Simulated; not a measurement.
Runs of the program on Bi. It takes space group Im-3m (No. 229, cubic). Conventional cell: a = 3.963 Å, b = 3.963 Å, c = 3.963 Å, α = 90.00°, β = 90.00°, γ = 90.00°. Bi (site symmetry m-3m) is surrounded by 8 Bi at 3.43 Å. This isn't the form of Bi at room conditions, which is rhombohedral.

```tsv
task	level	potentials or basis	cell	cutoff (eV)	basis error allowed	pressure (GPa)	relaxed volume (Å³/atom)
band structure	PBEsol	all-electron LAPW, scalar-relativistic	as given	159	0.001 eV/atom	(b)	-
relaxation of cell and atoms	BLYP+D3(BJ)	all-electron LAPW, scalar-relativistic	relaxed	-	0.001 eV/atom	0.0	30.53
band structure	BLYP	all-electron LAPW, scalar-relativistic	as given	160	0.001 eV/atom	5.0	-
band structure	PBEsol	all-electron LAPW, inner shells corrected to Dirac's equation	as given	159	0.001 eV/atom	-1.9	-
relaxation of cell and atoms	PBEsol+D3(BJ)	all-electron LAPW, scalar-relativistic	relaxed	-	0.001 eV/atom	0.0	(a)
band structure	r2SCAN	all-electron LAPW, scalar-relativistic	as given	159	0.001 eV/atom	0.1	-
relaxation of cell and atoms	LDA	all-electron LAPW, scalar-relativistic	relaxed	-	0.001 eV/atom	0.0	29.36
```

Alike in all rows: no spin polarisation; k mesh 9 × 9 × 9; smearing fermi-dirac 0.05 eV.

Question: Estimate the missing entries.

Answer: (a) 28.53; (b) -2.0.

Not every run made on this cell is shown here.

Wall times: PBEsol band structure (2 runs), 5.3 to 13 s each; BLYP+D3(BJ) cell relaxation, 9.6 s; BLYP band structure, 11 s; PBEsol+D3(BJ) cell relaxation, 11 s; r2SCAN band structure, 16 s; LDA cell relaxation, 19 s. They ran on one thread of various Arm Neoverse and Intel Xeon processors. The times give a sense of scale, and aren't a controlled comparison. The hosts were shared, so the times are rough. The program was a development build.
